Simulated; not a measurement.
**ReB$_{2}$: strain energy, fitted**

ReB$_{2}$, P6_3/mmc, a = 2.902 Å, c = 7.464 Å. The structure is a COD entry; whether it is the stable form wasn't checked. The program: r2SCAN, PAW, 500 eV, Γ-centred 12×12×6 mesh on 6 atoms, Gaussian smearing 0.10 eV; no spin polarisation. Series: biaxial strain in the a-b plane, c and atoms relaxed; x is the strain in per cent. y is the free energy over the unstrained cell, V0 = 9.072 Å³/atom.

```tsv
x (%)	y (meV/atom)
-3.0	?
-2.0	19.06
-1.0	4.64
0.0	0.00
1.0	4.39
2.0	17.03
3.0	37.20
```

Problem. Fit y = c2 x² + c3 x³ to the other rows, turn c2 into a modulus, and predict the missing energy.

Solution. Least squares on the rows shown. y = 4.5121 x² − 0.12635 x³. In eV per unit strain² c2 is 45.12; M is the biaxial modulus (E = M V0 ε²): 45.12 × 160.2 / (9.072) = 797 GPa. At x = -3.0 the fit asked for gives 44.02 meV/atom. The run gave 44.03 meV/atom, so the fit is 0.01 meV/atom too low, a small miss on the scale of the series.

Spin–orbit coupling is left out, which can shift energies with elements as heavy as these.

Wall-clock times with 6 atoms in the input, where recorded: r2SCAN single point, 11 s; r2SCAN cell relaxation (6 runs), 58 to 69 s each. They ran on one thread of Intel Xeon Platinum 8259CL (Skylake/Cascade Lake). Each time covers all that its run computed. The hosts were shared, and the program was a development build.
